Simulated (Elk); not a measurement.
TiPt3, 4 atoms in the cell. The structure is cubic, space group Pm-3m (No. 221). Conventional cell: a = 3.897 Å, b = 3.897 Å, c = 3.897 Å, α = 90.00°, β = 90.00°, γ = 90.00°. Around Pt (site symmetry 4/mmm) lie 8 Pt at 2.76 Å and 4 Ti at 2.76 Å. Around Ti (site symmetry m-3m) lie 12 Pt at 2.76 Å. 

```yaml
Program: Elk 11.2.3 (patched build)
Task: band structure
Functional: LDA
Potentials_or_basis: APW+lo
rgkmax: 8
k_mesh: 7 × 7 × 7
Occupations: fermi-dirac, width 0.05 eV
Spin: no spin polarisation
Band_path: G-X-M-G-R-X
tasks: "[0, 21]"
Muffin-tin_radii: Ti 2.09, Pt 2.44 bohr
gmaxvr: 14
lmaxapw: 9
lmaxo: 8
nrmtscf: 1.5
nempty: 8
epspot: 1e-06
epsengy: 1e-05
maxscl: 120
tforce: yes
```

Potentials or basis: APW+lo.

Run with:

```console
$ OMP_NUM_THREADS=4 elk
```

Hardware: 4 threads of Arm Neoverse V1, on a shared host.

Task: How long does it take, and how much memory?

Result: Run time: 34 s on 4 threads of Arm Neoverse V1, with other jobs on the host, peak memory 0.31 GiB. Counts: scf iterations 19, k points 20, basis 383.
